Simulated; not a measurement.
AgI, DFT, PBE, all-electron LAPW, scalar-relativistic, run on 1 thread of AMD EPYC 9R45 96-Core Processor (Zen 5) on a shared host.

The cell is COD entry 9008829, as deposited and not checked against the literature; nothing was relaxed. It differs from other determinations. The listed cell was then made from it by scaling, straining or moving an atom.

Command: `dft run input.yaml --threads 1 --pin off --max-ram 2048MiB --backend cpu --events-out ev --progress --plain --runs-dir out`

```yaml
crystal:
  lattice:
    - [0.0, 3.2124959605, 3.2850475]
    - [3.2124959605, 0.0, 3.2850475]
    - [3.2124959605, 3.2124959605, 0.0]
  atoms:
    - { symbol: Ag, position: [0.0, 0.0, 0.0] }
    - { symbol: I, position: [0.75, 0.75, 0.75] }
kpoints:
  mp_grid: { grid: [7, 7, 7] }
scf:
  occupations: { method: fermi_dirac, width: 0.01 }
hamiltonian:
  xc: pbe
  pseudopotentials: { kind: all_electron, lapw: { basis_error: 0.0005 } }
output:
  forces: true
  stress: true
  eigenvalues: true
```

(1) How large is the problem that the program sets up?

(2) About how long does it take, and how much memory does it use?

(3) And the same cell and mesh by crystal-made all-electron datasets, asked for forces, stress, eigenvalues, efg, on the same hardware?

## Answers

(1) 40 irreducible k-points, 685 plane waves at Γ, 33 bands.

(2) 10 s of wall time for 7 SCF iterations, with a peak of 0.43 GiB. Times on shared machines scatter by tens of per cent.

(3) 4.2 s, peak memory 0.57 GiB.
